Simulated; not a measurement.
Input and command of a calculation (plane waves; scalar-relativistic PAW potentials unless the input names others):

```yaml
crystal:
  lattice:
    - [1.9079413947, 1.1015504778, 4.9842000331]
    - [-1.9079413947, 1.1015504778, 4.9842000331]
    - [0.0, -2.2031009557, 4.9842000331]
  atoms:
    - { symbol: Ca, position: [0.0, 0.0, 0.0], spin: 0.2 }
    - { symbol: C, position: [0.5, 0.5, 0.5], spin: 0.2 }
    - { symbol: "N", position: [0.4170966754, 0.4170966754, 0.4170966754], spin: 0.2 }
    - { symbol: "N", position: [0.5829033246, 0.5829033246, 0.5829033246], spin: 0.2 }
basis:
  ecutwfc: 420
  precision: f64
kpoints:
  mp_grid: { grid: [9, 9, 9] }
hamiltonian:
  xc: pbe
scf:
  occupations: { method: gaussian, width: 0.02 }
  eigensolver: { kind: davidson }
output:
  forces: true
  eigenvalues: true
  stress: true
magnetization:
  spin_polarized: true
```

```bash
dft run input.yaml --threads 1 --pin off --max-ram 2560MiB --backend cpu --events-out ev --progress --plain --runs-dir out
```

Abridged log:
```
Basis set: ecut = 420 eV, 1199 PW (Γ), FFT grids on a1−a3, a2−a3, a3, exchange–correlation on 54×54×80 points (8 copies of the dense FFT grid, shifted against one another)
Bands: 17, of which v1, the nominal top of the filled ones, is band 12 counted from 1 (11 counted from 0)
Symmetry: 12 space group operations
k-points: 85 of 729
SCF iter   1: F=—  HF=-2841.291100 eV  |F-HF|=—  |Δ(HF+E_count)|=         —  Δρ=5.08e-2 (↑3.85e-2 ↓5.08e-2) dr2=6.44e0  dr2_m=8.80e-2  M=0.000 μB ∫|m|=0.061 μB  β_m=0.30  ethr=2.67e-2  ⟨swp⟩=2.7  Hψ=17070  notcnv=0
SCF iter   2: F=—  HF=-2839.548692 eV  |F-HF|=—  |Δ(HF+E_count)|=    1.74e0  Δρ=2.65e-2 (↑2.05e-2 ↓2.65e-2) dr2=1.02e0  dr2_m=4.49e-2  M=0.000 μB ∫|m|=0.047 μB  β_m=0.30  ethr=2.67e-2  ⟨swp⟩=4.9  Hψ=7964  notcnv=0  defer=18
SCF iter   3: F=—  HF=-2839.309789 eV  |F-HF|=—  |Δ(HF+E_count)|=   2.39e-1  Δρ=1.49e-2 (↑1.24e-2 ↓1.49e-2) dr2=2.64e-1  dr2_m=2.29e-2  M=0.000 μB ∫|m|=0.036 μB  β_m=0.30  ethr=4.26e-3  ⟨swp⟩=4.4  Hψ=7231  notcnv=0  defer=327
SCF iter   4: F=—  HF=-2839.286787 eV  |F-HF|=—  |Δ(HF+E_count)|=   2.30e-2  Δρ=6.97e-3 (↑6.97e-3 ↓4.71e-3) dr2=1.64e-2  dr2_m=1.16e-2  M=0.000 μB ∫|m|=0.027 μB  β_m=0.30  ethr=6.85e-5  ⟨swp⟩=3.9  Hψ=15765  notcnv=0  defer=117
SCF iter   5: F=—  HF=-2839.292884 eV  |F-HF|=—  |Δ(HF+E_count)|=   6.10e-3  Δρ=3.47e-3 (↑3.22e-3 ↓3.47e-3) dr2=2.01e-3  dr2_m=5.92e-3  M=0.000 μB ∫|m|=0.021 μB  β_m=0.30  ethr=6.85e-5  ⟨swp⟩=5.5  Hψ=8770  notcnv=0  defer=77
SCF iter   6: F=—  HF=-2839.295063 eV  |F-HF|=—  |Δ(HF+E_count)|=   2.18e-3  Δρ=2.32e-3 (↑2.32e-3 ↓2.29e-3) dr2=1.55e-4  dr2_m=3.03e-3  M=0.000 μB ∫|m|=0.016 μB  β_m=0.30  ethr=8.36e-6  ⟨swp⟩=4.2  Hψ=7256  notcnv=0  defer=71
SCF iter   7: F=—  HF=-2839.295982 eV  |F-HF|=—  |Δ(HF+E_count)|=   9.19e-4  Δρ=1.68e-3 (↑1.68e-3 ↓1.65e-3) dr2=4.56e-5  dr2_m=1.58e-3  M=0.000 μB ∫|m|=0.012 μB  β_m=0.30  ethr=6.45e-7  ⟨swp⟩=3.8  Hψ=6577  notcnv=0  defer=54
Mixer restart at iter 7: flushing history
spin-set hold released at iteration 7 (site moments contracting): the magnetisation degrees of freedom join the quasi-Newton model from the next iteration; the mixer history was flushed
SCF iter   8: F=—  HF=-2839.296405 eV  |F-HF|=—  |Δ(HF+E_count)|=   4.24e-4  Δρ=1.21e-3 (↑1.21e-3 ↓1.18e-3) dr2=9.24e-6  dr2_m=8.23e-4  M=0.000 μB ∫|m|=0.009 μB  β_m=0.65  ethr=1.90e-7  ⟨swp⟩=3.3  Hψ=6384  notcnv=0  defer=38
SCF iter   9: F=—  HF=-2839.296904 eV  |F-HF|=—  |Δ(HF+E_count)|=   4.99e-4  Δρ=2.15e-4 (↑1.81e-4 ↓2.15e-4) dr2=1.33e-4  dr2_m=3.19e-6  M=0.000 μB ∫|m|=0.001 μB  β_m=0.50  ethr=3.85e-8  ⟨swp⟩=5.3  Hψ=9766  notcnv=0  defer=18
SCF iter  10: F=—  HF=-2839.296871 eV  |F-HF|=—  |Δ(HF+E_count)|=   3.29e-5  Δρ=6.08e-5 (↑6.08e-5 ↓4.18e-5) dr2=1.06e-6  dr2_m=1.29e-6  M=0.000 μB ∫|m|=0.001 μB  β_m=0.71  ethr=3.85e-8  ⟨swp⟩=5.0  Hψ=7833  notcnv=0  defer=4
SCF iter  11: F=—  HF=-2839.296877 eV  |F-HF|=—  |Δ(HF+E_count)|=   6.26e-6  Δρ=2.85e-5 (↑1.32e-5 ↓2.85e-5) dr2=2.47e-7  dr2_m=2.33e-7  M=0.000 μB ∫|m|=0.000 μB  β_m=0.79  ethr=4.41e-9  ⟨swp⟩=3.8  Hψ=6610  notcnv=0  defer=4
SCF iter  12: F=—  HF=-2839.296877 eV  |F-HF|=—  |Δ(HF+E_count)|=   2.85e-7  Δρ=1.38e-5 (↑1.38e-5 ↓4.79e-6) dr2=2.48e-7  dr2_m=1.92e-8  M=0.000 μB ∫|m|=0.000 μB  β_m=0.65  ethr=1.03e-9  ⟨swp⟩=4.5  Hψ=7241  notcnv=0  defer=2
SCF iter  13: F=—  HF=-2839.296877 eV  |F-HF|=—  |Δ(HF+E_count)|=   6.14e-8  Δρ=1.69e-6 (↑1.21e-6 ↓1.69e-6) dr2=4.77e-10  dr2_m=1.04e-9  M=0.000 μB ∫|m|=0.000 μB  β_m=0.71  ethr=1.03e-9  ⟨swp⟩=3.4  Hψ=5925  notcnv=0  defer=1
SCF iter  14: F=—  HF=-2839.296877 eV  |F-HF|=—  |Δ(HF+E_count)|=   2.44e-9  Δρ=7.52e-7 (↑5.78e-7 ↓7.52e-7) dr2=2.27e-10  dr2_m=2.19e-10  M=0.000 μB ∫|m|=0.000 μB  β_m=0.79  ethr=1.99e-12  ⟨swp⟩=5.6  Hψ=9117  notcnv=0
SCF iter  15: F=—  HF=-2839.296877 eV  |F-HF|=—  |Δ(HF+E_count)|=  1.37e-10  Δρ=2.46e-7 (↑2.46e-7 ↓2.19e-7) dr2=1.60e-11  dr2_m=2.67e-11  M=0.000 μB ∫|m|=0.000 μB  β_m=0.84  ethr=1.00e-12  ⟨swp⟩=3.9  Hψ=7260  notcnv=0
SCF iter  16: F=-2839.296877 eV  HF=-2839.296877 eV  |F-HF|=5.46e-12  |Δ(HF+E_count)|=  2.91e-11  Δρ=5.11e-8 (↑4.67e-8 ↓5.11e-8) dr2=5.54e-12  dr2_m=4.28e-13  M=0.000 μB ∫|m|=0.000 μB  ethr=1.00e-12  ⟨swp⟩=2.4  Hψ=5006  notcnv=0
SCF 1 converged in 16 iterations: F = -2839.296877 eV  dr2 = 5.54e-12
  Residual-converged pass: ⟨swp⟩=1.5  Hψ=2986  notcnv=0  max |occ|·‖R‖ = 6.6e-6 eV (tolerance 6.7e-6 eV) dr2=5.28e-12  dr2_m=4.41e-13  dr2_onsite=3.42e-13  max |Δocc| = 0.0e0
the search or the solves at the SCF's close seem to have found levels that the self-consistency loop had missed (the run counts 4). By its estimate they hold under 1e-12 electrons; where the run keeps them, the occupations were computed again with them
WARN: the starting moments were not kept: the SCF closed with an absolute magnetisation of 1.0e-6 μB, where they sum to 0.8 μB in size (4 sites). That is at most 0.1 of that sum. Measured as dr2_m measures the in/out step, that magnetisation stands 2.8e-13 eV from none, at or under the dr2_threshold of 1.0e-7 eV: it is no larger than a step whose dr2_m would equal this threshold. The system may hold no moment; this SCF shows only that its start led to no more than that. To try another start: raise the starting moments (crystal.atoms[].spin, magnetization.per_species, magnetization.initial_magn ...
SCF converged after 16 iterations
Magnetization: 0.0000 μB (12.0000 up, 12.0000 down)
Absolute magnetization: 0.0000 μB (∫|ρ↑−ρ↓|, with the PAW one-centre terms)
Spin contamination: 0.0000 ħ² per cell (⟨S²⟩ above its minimum at these occupations)
Per-site moments (μB) at R_I (Å): [(-1.60802507e-8, 1.04537294), (-1.78589733e-7, 0.51134335), (8.74837009e-8, 0.51134335), (8.74837009e-8, 0.51134335)]
Free energy (F): -2839.296877 eV
Harris-Foulkes:  -2839.296877 eV  (|F-HF|=5.46e-12)
Internal energy: -2839.296877 eV  (E = F + TS)
E sigma→0 (E₀):  -2839.296877 eV
Fermi energy:    5.858968 eV
--- Forces (eV/Å), atoms counted from 1 ---
  atom   1  Ca     0.00000000     0.00000000     0.00000000
  atom   2  C      0.00000000     0.00000000     0.00000000
  atom   3  N      0.00000000     0.00000000     0.00066379
  atom   4  N      0.00000000     0.00000000    -0.00066379
--- Stress (GPa, compression-positive) ---
       -3.261287       0.000000       0.000000
        0.000000      -3.261287       0.000000
        0.000000       0.000000      -3.404134
  P = ⅓ Tr σ = -3.3089 GPa (-33.089 kbar)
```

Apart from outputs, empty bands and the relaxation, which only the reference makes, the input differs from a reference run on usual settings in magnetization: not typed → {"spin_polarized": true} (small starting moments); scf.eigensolver.kind: not typed → "davidson"; basis.precision: not typed → "f64". The reference, at the same geometry, ended its own course with pressure -3.31 GPa, largest force 0.001 eV/Å, gap on the mesh 3.46 eV. This run converged in 16 SCF iterations with an energy at zero smearing within 0.01 meV/atom of the reference's, pressure -3.31 GPa, largest force 0.001 eV/Å, gap on the mesh 3.46 eV.

The run took 38 s on 1 thread of Arm Neoverse N1, on a shared host, peak memory 0.37 GiB.